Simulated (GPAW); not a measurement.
# Ir (Fm-3m) in GPAW: a series of runs, part 2 of 2

GPAW 26.7.0.

**4. Relaxation of cell and atoms, PBEsol+D3(BJ)**

run.py reads:

```python
from ase import Atoms
from ase.calculators.mixing import SumCalculator
from ase.filters import FrechetCellFilter
from ase.io import write
from ase.optimize import BFGS
from dftd3.ase import DFTD3
from gpaw import GPAW, PW, setup_paths

setup_paths.insert(0, '.')

atoms = Atoms(['Ir'],
              cell=[[0.0, 1.9156, 1.9156],
                    [1.9156, 0.0, 1.9156],
                    [1.9156, 1.9156, 0.0]],
              scaled_positions=[[0.0, 0.0, 0.0]],
              pbc=True)

calc = GPAW(mode=PW(600),
            xc='PBEsol',
            kpts={'size': (12, 12, 12), 'gamma': True},
            occupations={'name': 'fermi-dirac', 'width': 0.05},
            nbands=16,
            convergence={'density': 1e-05, 'forces': 0.0001},
            maxiter=150,
            txt='gpaw.txt')
atoms.calc = SumCalculator([calc, DFTD3(method='pbesol', damping='d3bj')])
opt = BFGS(FrechetCellFilter(atoms), trajectory='relax.traj', logfile='-')
done = opt.run(fmax=0.02, steps=60)
calc.write('gs.gpw')
write('result.traj', atoms)
print('Converged:', done)
print('Cell:', atoms.cell.cellpar().round(4))
print('Volume:', round(atoms.get_volume(), 4))
print(atoms.get_scaled_positions().round(5))
```

Potentials or basis: PAW data sets generated in the run's folder for this functional, pw.

The run is started by

```bash
gpaw-setup -f PBEsol Ir
OMP_NUM_THREADS=1 python run.py
```

gpaw.txt:

```text
__  _  _
 | _ |_)|_||  |
 |__||  | ||/\| - 26.7.0

Input parameters:
  mode=PW(ecut=600.0),
  convergence={'density': 1e-05, 'forces': 0.0001},
  kpts=MonkhorstPack(size=(12, 12, 12), gamma=True),
  maxiter=150,
  nbands=16,
  occupations=Occupations(name='fermi-dirac', width=0.05),
  xc=XC(name='PBEsol')

Diagonalizing LCAO Hamiltonian
Converting LCAO to pw mode

       Ir

Atoms  # Å, Bohr magnetons
|   | symbol |        x |        y |        z |    initial magnetic moments |
|---|--------|----------|----------|----------|-----------------------------|
| 0 |     Ir | 0.000000 | 0.000000 | 0.000000 | ( 0.0000,  0.0000,  0.0000) |

Unit cell  # Å
| periodic |        x |        y |        z |  lengths |    angles |
|----------|----------|----------|----------|----------|-----------|
|      yes | 0.000000 | 1.915600 | 1.915600 | 2.709068 | 60.000000 |
|      yes | 1.915600 | 0.000000 | 1.915600 | 2.709068 | 60.000000 |
|      yes | 1.915600 | 1.915600 | 0.000000 | 2.709068 | 60.000000 |

Number of symmetries: 48
Symmetry operations  # r_c * U_cc + t_c -> r_c
|    | kind |            matrix            |
|----|------|------------------------------|
|  0 |  σ   |  1, 0, 0,  1, 0,-1,  1,-1, 0 |
|  1 |  C2  |  1, 0, 0,  1,-1, 0,  1, 0,-1 |
|  2 |  E   |  1, 0, 0,  0, 1, 0,  0, 0, 1 |
|  3 |  σ   |  1, 0, 0,  0, 0, 1,  0, 1, 0 |
|  4 |  C4  |  1, 0,-1,  1, 0, 0,  1,-1, 0 |
|  5 |  S6  |  1, 0,-1,  1,-1, 0,  1, 0, 0 |
|  6 |  σ   |  1, 0,-1,  0, 1,-1,  0, 0,-1 |
|  7 |  C3  |  1, 0,-1,  0, 0,-1,  0, 1,-1 |
|  8 |  S6  |  1,-1, 0,  1, 0, 0,  1, 0,-1 |
|  9 |  C4  |  1,-1, 0,  1, 0,-1,  1, 0, 0 |
| 10 |  C3  |  1,-1, 0,  0,-1, 1,  0,-1, 0 |
| 11 |  σ   |  1,-1, 0,  0,-1, 0,  0,-1, 1 |
| 12 |  σ   |  0, 1, 0,  1, 0, 0,  0, 0, 1 |
| 13 |  C4  |  0, 1, 0,  0, 1,-1, -1, 1, 0 |
[... 144 lines left out ...]
SCF iterations
|iter     | |      energy | eigst |  dens |force |
|---------|-|-------------|-------|-------|------|
|iter:   1| |  -10.445911 | +0.11 |       |      |
|iter:   2| |  -10.426320 | -2.87 | -1.43 |      |
|iter:   3| |  -10.356309 | -2.56 | -1.47 |      |
|iter:   4| |  -10.363834 | -3.46 | -2.13 |      |
|iter:   5| |  -10.367581 | -3.26 | -2.41 |      |
|iter:   6| |  -10.367592c| -5.93 | -3.67 |      |
|iter:   7| |  -10.367593c| -6.40 | -3.93 |      |
|iter:   8| |  -10.367593c| -7.92c| -5.49c|      |
|iter:   9| |  -10.367593c| -8.77c| -5.96c|-23.46c|

Converged in 9 steps
Energy contributions relative to reference atoms: (reference = -484347.881821)

Energy contributions:
  Kinetic:           2.983886
  Coulomb:          -2.631668
  Zero:             -0.242026
  External:          0.000000
  Xc:              -10.475434
  Entropy:          -0.004700
  Spinorbit:         0.000000
  ----------------------------
  Free energy:     -10.369943
  Extrapolated:    -10.367593
[... 11 lines left out ...]
|          4 |        10.979 |     2.000 |
|          5 |        10.979 |     2.000 |
[... 8 lines left out ...]
|         14 |        48.826 |     0.000 |
|         15 |        48.826 |     0.000 |

No gap
No difference between direct/indirect transitions

Stress tensor  # eV/Ang^3
|        x |        y |        z |
|----------|----------|----------|
| 0.012345 | 0.000000 | 0.000000 |
| 0.000000 | 0.012345 | 0.000000 |
| 0.000000 | 0.000000 | 0.012345 |

Forces  # eV/Ang
|       x |       y |       z |
|---------|---------|---------|
| 0.00000 | 0.00000 | 0.00000 |  # Ir   0

Interpolating wave functions to new cell

       Ir

Atoms  # Å, Bohr magnetons
|   | symbol |        x |        y |        z |    initial magnetic moments |
|---|--------|----------|----------|----------|-----------------------------|
| 0 |     Ir | 0.000000 | 0.000000 | 0.000000 | ( 0.0000,  0.0000,  0.0000) |

Unit cell  # Å
| periodic |         x |        y |         z |  lengths |    angles |
|----------|-----------|----------|-----------|----------|-----------|
|      yes | -0.000000 | 1.891193 |  1.891193 | 2.674551 | 60.000000 |
|      yes |  1.891193 | 0.000000 |  1.891193 | 2.674551 | 60.000000 |
|      yes |  1.891193 | 1.891193 | -0.000000 | 2.674551 | 60.000000 |

Number of symmetries: 48
Symmetry operations  # r_c * U_cc + t_c -> r_c
|    | kind |            matrix            |
|----|------|------------------------------|
|  0 |  σ   |  1, 0, 0,  1, 0,-1,  1,-1, 0 |
|  1 |  C2  |  1, 0, 0,  1,-1, 0,  1, 0,-1 |
|  2 |  E   |  1, 0, 0,  0, 1, 0,  0, 0, 1 |
|  3 |  σ   |  1, 0, 0,  0, 0, 1,  0, 1, 0 |
|  4 |  C4  |  1, 0,-1,  1, 0, 0,  1,-1, 0 |
|  5 |  S6  |  1, 0,-1,  1,-1, 0,  1, 0, 0 |
|  6 |  σ   |  1, 0,-1,  0, 1,-1,  0, 0,-1 |
|  7 |  C3  |  1, 0,-1,  0, 0,-1,  0, 1,-1 |
|  8 |  S6  |  1,-1, 0,  1, 0, 0,  1, 0,-1 |
|  9 |  C4  |  1,-1, 0,  1, 0,-1,  1, 0, 0 |
| 10 |  C3  |  1,-1, 0,  0,-1, 1,  0,-1, 0 |
| 11 |  σ   |  1,-1, 0,  0,-1, 0,  0,-1, 1 |
| 12 |  σ   |  0, 1, 0,  1, 0, 0,  0, 0, 1 |
| 13 |  C4  |  0, 1, 0,  0, 1,-1, -1, 1, 0 |
[... 144 lines left out ...]
SCF iterations
|iter     | |      energy | eigst |  dens |force |
|---------|-|-------------|-------|-------|------|
|iter:   1| |  -10.400916 | -1.19 |       |      |
|iter:   2| |  -10.389548 | -4.18 | -1.62 |      |
|iter:   3| |  -10.345564 | -3.05 | -1.67 |      |
|iter:   4| |  -10.347187 | -4.10 | -2.56 |      |
|iter:   5| |  -10.348164c| -3.85 | -2.85 |      |
|iter:   6| |  -10.348163c| -6.80 | -4.08 |      |
|iter:   7| |  -10.348162c| -7.55c| -4.29 |      |
|iter:   8| |  -10.348162c| -9.16c| -5.59c|      |
|iter:   9| |  -10.348162c|-10.13c| -6.02c|-25.01c|

Converged in 9 steps
Energy contributions relative to reference atoms: (reference = -484347.881821)

Energy contributions:
  Kinetic:           9.360558
  Coulomb:          -8.071467
  Zero:             -0.260681
  External:          0.000000
  Xc:              -11.374382
  Entropy:          -0.004378
  Spinorbit:         0.000000
  ----------------------------
  Free energy:     -10.350351
  Extrapolated:    -10.348162
[... 11 lines left out ...]
|          4 |        11.597 |     2.000 |
|          5 |        11.597 |     2.000 |
[... 8 lines left out ...]
|         14 |        50.640 |     0.000 |
|         15 |        50.640 |     0.000 |

No gap
No difference between direct/indirect transitions

Stress tensor  # eV/Ang^3
|         x |         y |         z |
|-----------|-----------|-----------|
| -0.087713 |  0.000000 |  0.000000 |
|  0.000000 | -0.087713 |  0.000000 |
|  0.000000 |  0.000000 | -0.087713 |

Forces  # eV/Ang
|        x |       y |        z |
|----------|---------|----------|
| -0.00000 | 0.00000 | -0.00000 |  # Ir   0

Interpolating wave functions to new cell

       Ir

Atoms  # Å, Bohr magnetons
|   | symbol |        x |        y |         z |    initial magnetic moments |
|---|--------|----------|----------|-----------|-----------------------------|
| 0 |     Ir | 0.000000 | 0.000000 | -0.000000 | ( 0.0000,  0.0000,  0.0000) |

Unit cell  # Å
| periodic |         x |         y |         z |  lengths |    angles |
|----------|-----------|-----------|-----------|----------|-----------|
|      yes | -0.000000 |  1.899119 |  1.899119 | 2.685760 | 60.000000 |
|      yes |  1.899119 | -0.000000 |  1.899119 | 2.685760 | 60.000000 |
|      yes |  1.899119 |  1.899119 | -0.000000 | 2.685760 | 60.000000 |

Number of symmetries: 48
Symmetry operations  # r_c * U_cc + t_c -> r_c
|    | kind |            matrix            |
|----|------|------------------------------|
|  0 |  σ   |  1, 0, 0,  1, 0,-1,  1,-1, 0 |
|  1 |  C2  |  1, 0, 0,  1,-1, 0,  1, 0,-1 |
|  2 |  E   |  1, 0, 0,  0, 1, 0,  0, 0, 1 |
|  3 |  σ   |  1, 0, 0,  0, 0, 1,  0, 1, 0 |
|  4 |  C4  |  1, 0,-1,  1, 0, 0,  1,-1, 0 |
|  5 |  S6  |  1, 0,-1,  1,-1, 0,  1, 0, 0 |
|  6 |  σ   |  1, 0,-1,  0, 1,-1,  0, 0,-1 |
|  7 |  C3  |  1, 0,-1,  0, 0,-1,  0, 1,-1 |
|  8 |  S6  |  1,-1, 0,  1, 0, 0,  1, 0,-1 |
|  9 |  C4  |  1,-1, 0,  1, 0,-1,  1, 0, 0 |
| 10 |  C3  |  1,-1, 0,  0,-1, 1,  0,-1, 0 |
| 11 |  σ   |  1,-1, 0,  0,-1, 0,  0,-1, 1 |
| 12 |  σ   |  0, 1, 0,  1, 0, 0,  0, 0, 1 |
| 13 |  C4  |  0, 1, 0,  0, 1,-1, -1, 1, 0 |
[... 144 lines left out ...]
SCF iterations
|iter     | |      energy | eigst |  dens |force |
|---------|-|-------------|-------|-------|------|
|iter:   1| |  -10.365721 | -1.97 |       |      |
|iter:   2| |  -10.364540 | -5.04 | -2.12 |      |
|iter:   3| |  -10.360041c| -4.05 | -2.16 |      |
|iter:   4| |  -10.360195c| -5.08 | -3.02 |      |
|iter:   5| |  -10.360286c| -4.87 | -3.35 |      |
|iter:   6| |  -10.360286c| -7.78c| -4.49 |      |
|iter:   7| |  -10.360286c| -8.43c| -4.77 |      |
|iter:   8| |  -10.360286c| -9.92c| -6.19c|      |
|iter:   9| |  -10.360286c|-10.86c| -6.58c|-24.54c|

Converged in 9 steps
Energy contributions relative to reference atoms: (reference = -484347.881821)

Energy contributions:
  Kinetic:           7.194319
  Coulomb:          -6.224209
  Zero:             -0.254162
  External:          0.000000
  Xc:              -11.073993
  Entropy:          -0.004481
  Spinorbit:         0.000000
  ----------------------------
  Free energy:     -10.362527
  Extrapolated:    -10.360286
[... 11 lines left out ...]
|          4 |        11.393 |     2.000 |
|          5 |        11.393 |     2.000 |
[... 8 lines left out ...]
|         14 |        50.041 |     0.000 |
|         15 |        50.041 |     0.000 |

No gap
No difference between direct/indirect transitions

Stress tensor  # eV/Ang^3
|         x |         y |         z |
|-----------|-----------|-----------|
| -0.052984 |  0.000000 |  0.000000 |
|  0.000000 | -0.052984 | -0.000000 |
|  0.000000 | -0.000000 | -0.052984 |

Forces  # eV/Ang
|       x |        y |        z |
|---------|----------|----------|
| 0.00000 | -0.00000 | -0.00000 |  # Ir   0

# Writing to gs.gpw (mode='')
```

Results:

```
Free energy                            : -11.1002 eV
Relaxed volume                         : 13.70 Å³/atom
Relaxed cell                           : a = 2.686 Å, b = 2.686 Å, c = 2.686 Å, α = 60.00°, β = 60.00°, γ = 60.00°
Space group after relaxing (to 0.05 Å) : Fm-3m (No. 225)
Energy gained by relaxing              : 11.7 meV/atom
Ionic steps                            : 3
Pressure after relaxing                : -0.2 GPa
Band gap on the k mesh                 : none (metal or under the smearing width)
Dispersion energy per atom             : -0.738 eV
```

The path:
| step | energy change (eV) | largest force (eV/Å) | pressure (GPa) | volume (Å³) |
| --- | --- | --- | --- | --- |
| 1 | 0.0000 | 0.0000 | -10.23 | 14.06 |
| 2 | -0.0090 | 0.0000 | 5.15 | 13.53 |
| 3 | -0.0117 | 0.0000 | -0.20 | 13.70 |

Final structure:
```
Ir
1.0
     0.00000    1.89912    1.89912
     1.89912    0.00000    1.89912
     1.89912    1.89912    0.00000
Ir
1
Direct
  0.00000 0.00000 0.00000
```

Levels at points of the mesh, in eV from the Fermi level:
```tsv
k point	band 4	band 5	band 6	band 7	band 8	band 9	band 10	band 11
(0.00, 0.00, 0.00)	-11.50	-4.12	-4.12	-4.12	-1.29	-1.29	13.82	19.64
(0.50, 0.50, 0.00)	-8.33	-7.72	0.90	1.54	1.54	1.61	10.96	11.64
(0.50, 0.50, 0.50)	-8.47	-4.24	-4.24	-0.93	0.92	0.92	7.59	13.40
```

Caveat: the real-space grid changes only in steps as the cell moves; pairwise dispersion overbinds metals, which lowers pressure and volume.

**5. Relaxation of cell and atoms, PBEsol+D3(BJ)+ATM**

run.py: that of step 4 with these lines changed.

```diff
@@ -25,3 +25,3 @@
             txt='gpaw.txt')
-atoms.calc = SumCalculator([calc, DFTD3(method='pbesol', damping='d3bj')])
+atoms.calc = SumCalculator([calc, DFTD3(damping='d3bj', params_tweaks=dict(method='pbesol', atm=True))])
 opt = BFGS(FrechetCellFilter(atoms), trajectory='relax.traj', logfile='-')
```

The run is started by

```bash
gpaw-setup -f PBEsol Ir
OMP_NUM_THREADS=1 python run.py
```

It converged, with:

```
Free energy                            : -10.9947 eV
Relaxed volume                         : 13.78 Å³/atom
Relaxed cell                           : a = 2.691 Å, b = 2.691 Å, c = 2.691 Å, α = 60.00°, β = 60.00°, γ = 60.00°
Space group after relaxing (to 0.05 Å) : Fm-3m (No. 225)
Energy gained by relaxing              : 7.0 meV/atom
Ionic steps                            : 3
Pressure after relaxing                : -0.1 GPa
Band gap on the k mesh                 : none (metal or under the smearing width)
Dispersion energy per atom             : -0.628 eV
```

The path:
```csv
step,energy change (eV),largest force (eV/Å),pressure (GPa),volume (Å³)
1,0.0000,0.0000,-7.93,14.06
2,-0.0053,0.0000,3.92,13.65
3,-0.0070,0.0000,-0.12,13.78
```

Final structure:
```yaml
crystal:
  lattice:
    - [0.00000, 1.90279, 1.90279]
    - [1.90279, 0.00000, 1.90279]
    - [1.90279, 1.90279, 0.00000]
  atoms:
    - { symbol: Ir, position: [0.00000, 0.00000, 0.00000] }
```

Levels at points of the mesh, in eV from the Fermi level:
```
           k point  band 5  band 6  band 7  band 8  band 9  band 10
(0.00, 0.00, 0.00)   -4.09   -4.09   -4.09   -1.27   -1.27    13.84
(0.50, 0.50, 0.00)   -7.66    0.89    1.52    1.52    1.61    10.87
(0.50, 0.50, 0.50)   -4.20   -4.20   -0.92    0.91    0.91     7.53
```

Caveat: the real-space grid changes only in steps as the cell moves; pairwise dispersion overbinds metals, which lowers pressure and volume. The run has no spin-orbit coupling, so splittings on Ir are missing.

**6. Summary**

```tsv
level	gap on the mesh (eV)	pressure (GPa)	relaxed volume (Å³/atom)
PBEsol	none	0.0	13.99
PBEsol+D3	none	-0.2	13.70
PBEsol+D3(BJ)	none	-0.2	13.70
PBEsol+D3(BJ)+ATM	none	-0.1	13.78
```

Alike in all rows: task relaxation of cell and atoms; potentials or basis PAW data sets generated in the run's folder for this functional, pw; no spin polarisation; cell relaxed; k mesh 12 × 12 × 12; cutoff (eV) 600; smearing fermi-dirac 0.05 eV.

Caveats: the real-space grid changes only in steps as the cell moves; pairwise dispersion overbinds metals, which lowers pressure and volume (some runs).

Absolute energies hang on the potentials; compare differences alone.
